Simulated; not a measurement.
The system is SrO.

```
Sr O
1.0
     0.00000    2.56630    2.56630
     2.56630    0.00000    2.56630
     2.56630    2.56630    0.00000
Sr O
1 1
Direct
  0.50000 0.50000 0.50000
  0.00000 0.00000 0.00000
```

Base run:

| Property | Result |
| --- | --- |
| Program | unnamed code |
| Functional | BLYP |
| Potentials or basis | all-electron LAPW, scalar-relativistic |
| Cutoff | 217 eV |
| Density cutoff | 868 eV |
| Basis error allowed | 0.001 eV/atom |
| k mesh | 9 × 9 × 9 |
| Occupations | fermi-dirac, width 0.05 eV |
| Spin | no spin polarisation |

Its results: band gap on the k mesh 3.51 eV, indirect (least direct gap 3.58 eV); pressure 6.2 GPa.

Task: After a change of settings the same cell gave: band gap on the k mesh 3.46 eV, indirect (least direct gap 3.54 eV); pressure 5.6 GPa. Which change was it?
A. functional from BLYP to RPBE
B. functional from BLYP to r2SCAN
C. functional from BLYP to revPBE
D. functional from BLYP to LDA

Result: C.

Not every run made on this cell is shown here.

Timing: 6 timed runs behind this (inputs of 2 atoms) took 7 to 9.9 s of wall time each (median 7.2 s), on one thread of various AMD EPYC and Arm Neoverse processors. The hosts were shared with other jobs. The program was a development build.
